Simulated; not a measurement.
**YCl3 — field gradients at the nuclei**

The cell is a COD entry whose atoms were relaxed with PBE, the cell held.

Space group C2/m (No. 12); a = 6.9200, b = 11.9400, c = 6.4400 Å, β = 111.00°.

| site | Wyckoff | site symmetry | x | y | z |
| --- | --- | --- | --- | --- | --- |
| Y | 4g | 2 | 0.5000 | 0.6663 | 0.0000 |
| Cl3 | 4i | m | 0.2149 | 0.0000 | 0.2478 |
| Cl5 | 8j | 1 | 0.2385 | 0.1808 | 0.7580 |

One atom of each set is listed; the run and its k-mesh use a cell of 8 atoms with edges of 6.90, 6.90, 6.44 Å.

The numbers come from a DFT calculation (PBE, plane waves and PAW, scalar-relativistic, 420 eV cutoff, Γ-centred 6×6×6 k-points, Fermi–Dirac smearing 0.01 eV).

C_Q = eQV_zz/h, which is 24.18 MHz for Q = 1 b and V_zz = 10²¹ V/m²; η = (V_xx − V_yy)/V_zz.

35Cl: I = 3/2, Q = -81.12 mb. Q values from Pyykkö, Mol. Phys. 116, 1328 (2018).

(1) What field gradients does the calculation give at each kind of site?

Results:

(1) 

| site | atoms | first shell | V_zz (10²¹ V/m²) | η | C_Q (MHz) |
| --- | --- | --- | --- | --- | --- |
| Y | 2 | 6 Cl at 2.65 Å | 1.69 | 0.23 | – |
| Cl3 | 2 | 2 Y at 2.65 Å, angle 97° | -4.36 | 0.51 | 8.55 |
| Cl5 | 4 | 2 Y at 2.65 Å, angle 98° | -4.34 | 0.53 | 8.50 |

At Cl3 and Cl5 V_zz stands upright on the plane of its two bonds (within 3°) in each case.

Y has no stable isotope with a ground-state quadrupole moment in the table, so no C_Q is given.

Without spin–orbit coupling (the program notes it for Y) the gradients can shift by some per cent, and by up to a factor of two, as the program warns.

The relaxation (4 steps) took 99 s of wall time (100 s of CPU time) and 0.82 GiB at its peak, on 1 thread of Arm Neoverse V2 (aarch64; 8 cores open to the job, memory cap 3.0 GiB, no GPU), a shared host with a load of 0.5 a core.
